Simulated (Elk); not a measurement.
Runs of Elk 11.2.3 (patched build) on Si. Symmetry: Fd-3m, No. 227, cubic system. The conventional cell has a = 5.444 Å, b = 5.444 Å, c = 5.444 Å, α = 90.00°, β = 90.00°, γ = 90.00°. Si (site symmetry -43m) has 4 Si at 2.36 Å as nearest neighbours. 

```tsv
task	level	potentials or basis	gmaxvr	lmaxapw	nxlo	lorbcnd	epspot	rgkmax	gap on the mesh (eV)	V0 of scaled cells (Å³/atom)	B0 (GPa)
equation of state	PBEsol	APW+lo converged	20	10	2	yes	1e-06	10	-	20.05	94
band structure	LDA	APW+lo	14	9	-	-	1e-06	8	0.53	-	-
band structure	TB-mBJ	APW+lo	14	9	-	-	-	8	(a)	-	-
band structure	PBEsol	APW+lo	14	9	-	-	1e-06	8	0.52	-	-
single point	PBE	APW+lo	14	9	-	-	1e-06	8	(b)	-	-
equation of state	PBE	APW+lo converged	20	10	2	yes	1e-06	10	-	20.46	89
single point	PBEsol	APW+lo converged	20	10	2	yes	1e-06	10	0.52	-	-
```

Alike in all rows: no spin polarisation; cell as given; k mesh 8 × 8 × 8; smearing fermi-dirac 0.05 eV.

Q: Estimate the missing entries.

A: (a) 1.29; (b) 0.63.

Caveats: this is a model potential without an energy functional, so only levels have meaning (some runs).

A k mesh can miss the band edges.

Not every run made on this cell is shown here.

Run times: 7 timed runs behind this (inputs of 2 atoms) took 3.6 s to 6.4 min of wall time each (median 29 s), on 2 to 4 threads of various Arm Neoverse and Intel Xeon processors. The hosts were shared, so the times are rough.
